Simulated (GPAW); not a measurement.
# NaI (Fm-3m) in GPAW: settings compared

The runs below take NaI through equation of state, one-shot levels of the hybrid HSE06, with PBE+D4, PBE, LDA.

Program: GPAW 26.7.0. These are calculated values, not measurements. Logs are shortened: lines on timing, memory, paths and dates and some standing lists are left out, and cuts for length are marked. The log counts tension as positive stress, the text compression.

## Step 1: The structure

It takes space group Fm-3m (No. 225, cubic). Conventional cell: a = 6.473 Å, b = 6.473 Å, c = 6.473 Å, α = 90.00°, β = 90.00°, γ = 90.00°. I (site symmetry m-3m) is surrounded by 6 Na at 3.24 Å. Around Na (site symmetry m-3m) lie 6 I at 3.24 Å.

## Step 2: Equation of state, PBE+D4

Input file run.py:

```python
from ase.calculators.mixing import SumCalculator
from ase.eos import EquationOfState
from ase.io import Trajectory, read
from ase.units import GPa
from dftd4.ase import DFTD4
from gpaw import GPAW, PW

atoms = read('NaI.xyz')

traj = Trajectory('eos.traj', 'w')
volumes, energies = [], []
for x in [0.94, 0.96, 0.98, 1.0, 1.02, 1.04, 1.06]:
    a = atoms.copy()
    a.set_cell(atoms.cell * x**(1 / 3), scale_atoms=True)
    calc = GPAW(mode=PW(800),
                xc='PBE',
                kpts={'size': (6, 6, 6), 'gamma': True},
                occupations={'name': 'fermi-dirac', 'width': 0.05},
                nbands=15,
                convergence={'density': 1e-05, 'energy': 1e-05},
                maxiter=150,
                txt=f'eos-{x:.2f}.txt')
    a.calc = SumCalculator([calc, DFTD4(method='pbe')])
    energies.append(a.get_potential_energy())
    volumes.append(a.get_volume())
    p = -a.get_stress()[:3].mean() / GPa
    calc.write(f'eos-{x:.2f}.gpw')
    traj.write(a)
    print(f'{x:.2f} {volumes[-1]:10.4f} A^3 {energies[-1]:14.6f} eV {p:9.3f} GPa', flush=True)

v0, e0, B = EquationOfState(volumes, energies, eos='birchmurnaghan').fit()
print(f'V0 = {v0:.4f} A^3, E0 = {e0:.6f} eV, B0 = {B / GPa:.2f} GPa')
```

Input file NaI.xyz:

```xyz
2
Lattice="0.0000000000 3.2364000000 3.2364000000 3.2364000000 0.0000000000 3.2364000000 3.2364000000 3.2364000000 0.0000000000" Properties=species:S:1:pos:R:3 pbc="T T T"
I      3.2364000000      3.2364000000      3.2364000000
Na     0.0000000000      0.0000000000      0.0000000000
```

Potentials or basis: GPAW PAW data sets (gpaw-data 1.2.1), pw.

Launch:

```
OMP_NUM_THREADS=1 python run.py
```

What it wrote:

```text
__  _  _
 | _ |_)|_||  |
 |__||  | ||/\| - 26.7.0

Input parameters:
  mode=PW(ecut=800.0),
  convergence={'density': 1e-05, 'energy': 1e-05},
  kpts=MonkhorstPack(size=(6, 6, 6), gamma=True),
  maxiter=150,
  nbands=15,
  occupations=Occupations(name='fermi-dirac', width=0.05),
  xc=XC(name='PBE')

Diagonalizing LCAO Hamiltonian
Converting LCAO to pw mode

                 I

       Na

Atoms  # Å, Bohr magnetons
|   | symbol |        x |        y |        z |    initial magnetic moments |
|---|--------|----------|----------|----------|-----------------------------|
| 0 |      I | 3.192660 | 3.192660 | 3.192660 | ( 0.0000,  0.0000,  0.0000) |
| 1 |     Na | 0.000000 | 0.000000 | 0.000000 | ( 0.0000,  0.0000,  0.0000) |

Unit cell  # Å
| periodic |        x |        y |        z |  lengths |    angles |
|----------|----------|----------|----------|----------|-----------|
|      yes | 0.000000 | 3.192660 | 3.192660 | 4.515102 | 60.000000 |
|      yes | 3.192660 | 0.000000 | 3.192660 | 4.515102 | 60.000000 |
|      yes | 3.192660 | 3.192660 | 0.000000 | 4.515102 | 60.000000 |

Number of symmetries: 48
Symmetry operations  # r_c * U_cc + t_c -> r_c
|    | kind |            matrix            |
|----|------|------------------------------|
|  0 |  σ   |  1, 0, 0,  1, 0,-1,  1,-1, 0 |
|  1 |  C2  |  1, 0, 0,  1,-1, 0,  1, 0,-1 |
|  2 |  E   |  1, 0, 0,  0, 1, 0,  0, 0, 1 |
|  3 |  σ   |  1, 0, 0,  0, 0, 1,  0, 1, 0 |
|  4 |  C4  |  1, 0,-1,  1, 0, 0,  1,-1, 0 |
|  5 |  S6  |  1, 0,-1,  1,-1, 0,  1, 0, 0 |
|  6 |  σ   |  1, 0,-1,  0, 1,-1,  0, 0,-1 |
|  7 |  C3  |  1, 0,-1,  0, 0,-1,  0, 1,-1 |
|  8 |  S6  |  1,-1, 0,  1, 0, 0,  1, 0,-1 |
|  9 |  C4  |  1,-1, 0,  1, 0,-1,  1, 0, 0 |
| 10 |  C3  |  1,-1, 0,  0,-1, 1,  0,-1, 0 |
| 11 |  σ   |  1,-1, 0,  0,-1, 0,  0,-1, 1 |
| 12 |  σ   |  0, 1, 0,  1, 0, 0,  0, 0, 1 |
| 13 |  C4  |  0, 1, 0,  0, 1,-1, -1, 1, 0 |
| 14 |  C3  |  0, 1, 0,  0, 0, 1,  1, 0, 0 |
| 15 |  S6  |  0, 1, 0, -1, 1, 0,  0, 1,-1 |
| 16 |  C2  |  0, 1,-1,  1, 0,-1,  0, 0,-1 |
| 17 |  σ   |  0, 1,-1,  0, 1, 0, -1, 1, 0 |
| 18 |  S4  |  0, 1,-1,  0, 0,-1,  1, 0,-1 |
| 19 |  C4  |  0, 1,-1, -1, 1, 0,  0, 1, 0 |
| 20 |  C3  |  0, 0, 1,  1, 0, 0,  0, 1, 0 |
| 21 |  σ   |  0, 0, 1,  0, 1, 0,  1, 0, 0 |
| 22 |  S6  |  0, 0, 1,  0,-1, 1, -1, 0, 1 |
| 23 |  C4  |  0, 0, 1, -1, 0, 1,  0,-1, 1 |
| 24 |  S4  |  0, 0,-1,  1, 0,-1,  0, 1,-1 |
| 25 |  C3  |  0, 0,-1,  0, 1,-1,  1, 0,-1 |
| 26 |  C2  |  0, 0,-1,  0,-1, 0, -1, 0, 0 |
| 27 |  S6  |  0, 0,-1, -1, 0, 0,  0,-1, 0 |
| 28 |  S4  |  0,-1, 1,  1,-1, 0,  0,-1, 0 |
| 29 |  C4  |  0,-1, 1,  0, 0, 1, -1, 0, 1 |
| 30 |  C2  |  0,-1, 1,  0,-1, 0,  1,-1, 0 |
| 31 |  σ   |  0,-1, 1, -1, 0, 1,  0, 0, 1 |
| 32 |  C3  |  0,-1, 0,  1,-1, 0,  0,-1, 1 |
| 33 |  S6  |  0,-1, 0,  0, 0,-1, -1, 0, 0 |
| 34 |  S4  |  0,-1, 0,  0,-1, 1,  1,-1, 0 |
| 35 |  C2  |  0,-1, 0, -1, 0, 0,  0, 0,-1 |
| 36 |  C2  | -1, 1, 0,  0, 1, 0,  0, 1,-1 |
| 37 |  S6  | -1, 1, 0,  0, 1,-1,  0, 1, 0 |
| 38 |  S4  | -1, 1, 0, -1, 0, 1, -1, 0, 0 |
| 39 |  C3  | -1, 1, 0, -1, 0, 0, -1, 0, 1 |
| 40 |  S6  | -1, 0, 1,  0, 0, 1,  0,-1, 1 |
| 41 |  C2  | -1, 0, 1,  0,-1, 1,  0, 0, 1 |
| 42 |  C3  | -1, 0, 1, -1, 1, 0, -1, 0, 0 |
| 43 |  S4  | -1, 0, 1, -1, 0, 0, -1, 1, 0 |
| 44 |  C2  | -1, 0, 0,  0, 0,-1,  0,-1, 0 |
| 45 |  i   | -1, 0, 0,  0,-1, 0,  0, 0,-1 |
| 46 |  σ   | -1, 0, 0, -1, 1, 0, -1, 0, 1 |
| 47 |  C2  | -1, 0, 0, -1, 0, 1, -1, 1, 0 |

BZ-sampling:
  Number of BZ points: 216
  Number of IBZ points: 16

  Monkhorst-Pack size: [6, 6, 6]
  Monkhorst-Pack shift: [0.08333333333333333, 0.08333333333333333, 0.08333333333333333]

K-points  # in reciprocal-cell coordinates
|     |                                coordinates |     weight |
|-----|--------------------------------------------|------------|
|   0 | (  0.00000000,   0.00000000,   0.00000000) | 0.00462963 |
|   1 | (  0.16666667,   0.16666667,   0.00000000) | 0.02777778 |
|   2 | (  0.16666667,   0.16666667,   0.16666667) | 0.03703704 |
|   3 | (  0.33333333,   0.16666667,   0.16666667) | 0.05555556 |
|   4 | (  0.33333333,   0.33333333,  -0.33333333) | 0.05555556 |
|   5 | (  0.33333333,   0.33333333,   0.00000000) | 0.02777778 |
|   6 | (  0.33333333,   0.33333333,   0.16666667) | 0.11111111 |
|   7 | (  0.33333333,   0.33333333,   0.33333333) | 0.03703704 |
|   8 | (  0.50000000,   0.33333333,  -0.33333333) | 0.11111111 |
|   9 | (  0.50000000,   0.33333333,  -0.16666667) | 0.05555556 |
| ... |                                            |            |
|  15 | (  0.50000000,   0.50000000,   0.50000000) | 0.01851852 |

Plane wave coefficients: 3383
Cutoff: 800.0 eV

Spin-components: 1 (collinear spins)
Bands:           15
Projectors:      10
Spin-degeneracy: 2
Datatype:        complex128

Parallelization:
  kpt:    1
  domain: 1
  band:   1

Density:
  Valence electrons: 14.0
  Components: 1
  Grid points: [30 30 30]
  Charge: 0.0  # |e|

Potential:
  Grid points: [30 30 30]

species:
  I:
    name:    Iodine
    Z:       53.0
    valence: 7
    core:    46
    charge:  0.0  # [|e|]
    compensation charges:
      type: gauss
      rc: 0.37  # [Å]
      lmax: 2
    cutoffs:
      filter: 2.06  # [Å]
      core: 2.90  # [Å]
    projectors
    | kind |    occ | energy [eV] | rcut [Å] |
    |------|--------|-------------|----------|
    |   5s |  2.000 |     -17.382 |    1.164 |
    |   5p |  5.000 |      -7.088 |    1.164 |
    |    s |        |       9.829 |    1.164 |
    |    p |        |      20.123 |    1.164 |
    |    d |        |       0.000 |    1.164 |

    Using partial waves for I as LCAO basis

  Na:
    name:    Sodium
    Z:       11.0
    valence: 7
    core:    4
    charge:  0.0  # [|e|]
    compensation charges:
      type: gauss
      rc: 0.37  # [Å]
      lmax: 2
    cutoffs:
      filter: 2.17  # [Å]
      core: 2.59  # [Å]
    projectors
    | kind |    occ | energy [eV] | rcut [Å] |
    |------|--------|-------------|----------|
    |   3s |  1.000 |      -2.744 |    1.201 |
    |   2p |  6.000 |     -28.672 |    1.217 |
    |   3p |  0.000 |      -0.743 |    1.217 |
    |    s |        |      24.468 |    1.201 |
    |    d |        |       0.000 |    1.238 |

    Using partial waves for Na as LCAO basis

Reference energy: -197959.406164  # eV

eigensolver:
  PPCG
  Converge bands: occupied
  niter=2

density mixing:
  MSR1-Mixer
  Pratt-step length: 0.05
  Maximum mixing coefficient: 0.75
  Old densities: 10
  SVD Regularization: 0.005
  Good broyden scale: 1.0
  Trust region scale: 1.0
  Backstep threshold: 4.0
  History deletion threshold: 6.0
  Fourier metric: weight=20.0, sigma=0.015

occupation numbers:
  Fermi-Dirac:
    width: 0.0500  # eV

poisson solver:
  ecut: 6400.0  # eV

xc functional:
  name: PBE with 2 nearest neighbor stencil

convergence criteria:
- Maximum integral of absolute [dens]ity change: 1e-05 electrons / valence electron
- Maximum [total energy] change in last 3 cyles: 1e-05 eV / valence electron
- Maximum integral of absolute [eigenst]ate change: 4e-08 eV^2 / valence electron
maximum number of iterations: 150

SCF iterations
|iter     | |      energy | eigst |  dens |
|---------|-|-------------|-------|-------|
|iter:   1| |   -5.377749 | -1.00 |       |
|iter:   2| |   -5.375513 | -3.24 | -1.43 |
|iter:   3| |   -5.370673 | -2.83 | -1.46 |
|iter:   4| |   -5.373460 | -4.00 | -2.01 |
|iter:   5| |   -5.373790 | -5.01 | -2.62 |
|iter:   6| |   -5.373807 | -6.10 | -3.33 |
|iter:   7| |   -5.373808c| -7.79c| -4.37 |
|iter:   8| |   -5.373808c| -8.30c| -5.04c|

Converged in 8 steps
Energy contributions relative to reference atoms: (reference = -197959.406164)

Energy contributions:
  Kinetic:          10.463210
  Coulomb:         -10.097793
  Zero:             -0.047087
  External:          0.000000
  Xc:               -5.692138
  Entropy:          -0.000000
  Spinorbit:         0.000000
  ----------------------------
  Free energy:      -5.373808
  Extrapolated:     -5.373808

dipole moment: (-5.960578, -5.960578, -5.960578)  # |e|*Ang

Fermi level: 2.693
Eigenvalues  # (at kpt = [0.000, 0.000, 0.000])
| band index |      eig [eV] | occ [0-2] |
|------------|---------------|-----------|
|          0 |       -21.403 |     2.000 |
|          1 |       -21.403 |     2.000 |
|          2 |       -21.403 |     2.000 |
|          3 |       -10.106 |     2.000 |
|          4 |         0.995 |     2.000 |
|          5 |         0.995 |     2.000 |
|          6 |         0.995 |     2.000 |
|          7 |         4.767 |     0.000 |
|          8 |         8.961 |     0.000 |
|          9 |         8.961 |     0.000 |
|         10 |         8.961 |     0.000 |
|         11 |        10.880 |     0.000 |
|         12 |        10.880 |     0.000 |
|         13 |        11.610 |     0.000 |
|         14 |        12.890 |     0.000 |

Gap: 3.772 eV
Transition (v -> c):
  (s=0, k=0, n=6, [0.00, 0.00, 0.00]) -> (s=0, k=0, n=7, [0.00, 0.00, 0.00])
No difference between direct/indirect transitions

Stress tensor  # eV/Ang^3
|         x |         y |         z |
|-----------|-----------|-----------|
| -0.007508 | -0.000000 | -0.000000 |
| -0.000000 | -0.007508 |  0.000000 |
| -0.000000 |  0.000000 | -0.007508 |

# Writing to eos-0.96.gpw (mode='')
```

It took 46 s on 1 thread of Intel Xeon 6975P-C (Granite Rapids), shared host; peak memory 0.3 GiB.

What came out:

```
Equilibrium volume                      : 32.94 Å³/atom
Bulk modulus                            : 17.7 GPa
Pressure derivative of the bulk modulus : 4.8
```

Energy against volume, from the lowest point:
| volume (Å³/atom) | energy (meV/atom) |
| --- | --- |
| 31.865 | 1.92 |
| 32.543 | 0.13 |
| 33.221 | 0.00 |
| 33.899 | 1.33 |
| 34.577 | 3.97 |
| 35.255 | 7.78 |
| 35.933 | 12.61 |

## Step 3: Equation of state, PBE

Input file run.py:

```python
from ase import Atoms
from ase.eos import EquationOfState
from ase.io import Trajectory
from ase.units import GPa
from gpaw import GPAW, PW, setup_paths

setup_paths.insert(0, '.')

atoms = Atoms(['I', 'Na'],
              cell=[[0.0, 3.2364, 3.2364],
                    [3.2364, 0.0, 3.2364],
                    [3.2364, 3.2364, 0.0]],
              scaled_positions=[[0.5, 0.5, 0.5],
                                [0.0, 0.0, 0.0]],
              pbc=True)

traj = Trajectory('eos.traj', 'w')
volumes, energies = [], []
for x in [0.94, 0.96, 0.98, 1.0, 1.02, 1.04, 1.06]:
    a = atoms.copy()
    a.set_cell(atoms.cell * x**(1 / 3), scale_atoms=True)
    calc = GPAW(mode=PW(800),
                xc='PBE',
                kpts={'size': (6, 6, 6), 'gamma': True},
                occupations={'name': 'fermi-dirac', 'width': 0.05},
                setups={'I': 'jth', 'Na': 'jth'},
                nbands=-8,
                convergence={'density': 1e-05, 'energy': 1e-05},
                maxiter=150,
                txt=f'eos-{x:.2f}.txt')
    a.calc = calc
    energies.append(a.get_potential_energy(force_consistent=True))
    volumes.append(a.get_volume())
    p = -a.get_stress()[:3].mean() / GPa
    calc.write(f'eos-{x:.2f}.gpw')
    traj.write(a)
    print(f'{x:.2f} {volumes[-1]:10.4f} A^3 {energies[-1]:14.6f} eV {p:9.3f} GPa', flush=True)

v0, e0, B = EquationOfState(volumes, energies, eos='birchmurnaghan').fit()
print(f'V0 = {v0:.4f} A^3, E0 = {e0:.6f} eV, B0 = {B / GPa:.2f} GPa')
```

Potentials or basis: JTH PAW 2.0, PBE, pw.

Launch:

```
OMP_NUM_THREADS=1 python run.py
```

What it wrote:

```text
__  _  _
 | _ |_)|_||  |
 |__||  | ||/\| - 26.7.0

Input parameters:
  mode=PW(ecut=800.0),
  convergence={'density': 1e-05, 'energy': 1e-05},
  kpts=MonkhorstPack(size=(6, 6, 6), gamma=True),
  maxiter=150,
  nbands=-8,
  occupations=Occupations(name='fermi-dirac', width=0.05),
  setups={'I': 'jth', 'Na': 'jth'},
  xc=XC(name='PBE')

Diagonalizing LCAO Hamiltonian
Converting LCAO to pw mode

                 I

       Na

Atoms  # Å, Bohr magnetons
|   | symbol |        x |        y |        z |    initial magnetic moments |
|---|--------|----------|----------|----------|-----------------------------|
| 0 |      I | 3.192660 | 3.192660 | 3.192660 | ( 0.0000,  0.0000,  0.0000) |
| 1 |     Na | 0.000000 | 0.000000 | 0.000000 | ( 0.0000,  0.0000,  0.0000) |

Unit cell  # Å
| periodic |        x |        y |        z |  lengths |    angles |
|----------|----------|----------|----------|----------|-----------|
|      yes | 0.000000 | 3.192660 | 3.192660 | 4.515102 | 60.000000 |
|      yes | 3.192660 | 0.000000 | 3.192660 | 4.515102 | 60.000000 |
[... 192 lines left out ...]
|iter:   7| |   -5.231949c| -7.92c| -4.37 |
|iter:   8| |   -5.231950c| -7.70c| -4.84 |
|iter:   9| |   -5.231950c| -8.97c| -5.81c|

Converged in 9 steps
Energy contributions relative to reference atoms: (reference = -198065.796450)

Energy contributions:
  Kinetic:           9.876626
  Coulomb:          -9.520426
  Zero:              0.058398
  External:          0.000000
  Xc:               -5.646547
  Entropy:          -0.000000
  Spinorbit:         0.000000
  ----------------------------
  Free energy:      -5.231950
  Extrapolated:     -5.231950

dipole moment: (-16.950838, -16.950838, -16.950838)  # |e|*Ang

Fermi level: 2.238
Eigenvalues  # (at kpt = [0.000, 0.000, 0.000])
| band index |      eig [eV] | occ [0-2] |
|------------|---------------|-----------|
|          0 |       -49.951 |     2.000 |
|          1 |       -21.865 |     2.000 |
|          2 |       -21.865 |     2.000 |
|          3 |       -21.865 |     2.000 |
|          4 |       -10.579 |     2.000 |
|          5 |         0.546 |     2.000 |
[... 8 lines left out ...]
|         14 |        11.236 |     0.000 |
|         15 |        12.503 |     0.000 |

Gap: 3.750 eV
Transition (v -> c):
  (s=0, k=0, n=7, [0.00, 0.00, 0.00]) -> (s=0, k=0, n=8, [0.00, 0.00, 0.00])
No difference between direct/indirect transitions

Stress tensor  # eV/Ang^3
|         x |         y |         z |
|-----------|-----------|-----------|
| -0.006514 | -0.000000 | -0.000000 |
| -0.000000 | -0.006514 |  0.000000 |
| -0.000000 |  0.000000 | -0.006514 |

# Writing to eos-0.96.gpw (mode='')
```

Run time: 49 s. Hardware: 1 thread of Intel Xeon 6975P-C (Granite Rapids), shared host; peak memory 0.36 GiB.

Results:

* Equilibrium volume: 34.97 Å³/atom
* Bulk modulus: 14.8 GPa
* Pressure derivative of the bulk modulus: 5.6

Energy against volume, from the lowest point:
```csv
volume (Å³/atom),energy (meV/atom)
31.865,15.50
32.543,9.00
33.221,4.46
33.899,1.48
34.577,0.17
35.255,0.00
35.933,1.07
```

Caveat: the program truncates these outside data sets.

[end of part 1 of 2]
